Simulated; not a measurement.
## Mg2Ge: the effect of functional

Crystal: Mg2Ge.

```
Ge Mg
1.0
     0.00000    3.12390    3.12390
     3.12390    0.00000    3.12390
     3.12390    3.12390    0.00000
Ge Mg
1 2
Cartesian
  0.0000 0.0000 0.0000
  4.6859 4.6859 4.6859
  1.5620 1.5620 1.5620
```

The cell isn't the ideal one: volume scaled by 0.94.

Alike in all runs:

| Quantity | Value |
| --- | --- |
| Program | unnamed code |
| Task | single point |
| Potentials or basis | all-electron LAPW, scalar-relativistic |
| Cutoff | 188 eV (chosen from the basis error) |
| Basis error allowed | 0.002 eV/atom |
| k mesh | 7 × 7 × 7 |
| Occupations | fermi-dirac, width 0.05 eV |
| Spin | no spin polarisation |

```csv
functional,gap on the mesh (eV),pressure (GPa)
LDA,0.22,1.1
PBEsol,0.17,3.2
r2SCAN,?,?
```

Task: What does the run with functional r2SCAN give?

Result: gap on the mesh 0.54 eV; pressure 3.5 GPa.

Caveats: an odd mesh through Γ misses points on the zone boundary, where band edges often lie.

Wall times with 3 atoms in the input: LDA single point, 1.8 s; PBEsol single point, 2.1 s; r2SCAN single point, 2.2 s. They ran on 2 threads of Intel Xeon 6975P-C (Granite Rapids). Each time covers all that its run computed. The hosts were shared with other jobs. The program was a development build.
